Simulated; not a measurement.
## Na2Te: the effect of functional

The system is Na2Te.

```
Te Na
1.0
     0.00000    3.60758    3.60758
     3.60758    0.00000    3.60758
     3.60758    3.60758    0.00000
Te Na
1 2
Cartesian
  0.0000 0.0000 0.0000
  5.4114 5.4114 5.4114
  1.8038 1.8038 1.8038
```

The cell isn't the ideal one: volume scaled by 0.96.

Alike in all runs:

* Program: an electronic-structure code
* Task: single point
* Potentials or basis: all-electron LAPW, scalar-relativistic
* Cutoff: 137 eV (chosen from the basis error)
* Basis error allowed: 0.002 eV/atom
* k mesh: 6 × 6 × 6
* Occupations: fermi-dirac, width 0.05 eV
* Spin: no spin polarisation

One run gave: gap on the mesh 2.75 eV; pressure 0.6 GPa. Which functional did it use?
A. LDA
B. r2SCAN
C. PBEsol

B.

| functional | gap on the mesh (eV) | pressure (GPa) |
| --- | --- | --- |
| LDA | 1.94 | -0.9 |
| PBEsol | 2.05 | 0.3 |
| r2SCAN | 2.75 | 0.6 |

Caveats: spin-orbit coupling is left out, which moves the levels of the heavy elements.

Wall time of the runs with 3 atoms in the input: LDA single point, 2.2 s; PBEsol single point, 2.3 s; r2SCAN single point, 2.9 s. They ran on 2 threads of Arm Neoverse V1. This isn't a like-for-like benchmark. The hosts were shared with other jobs. The program was a development build.
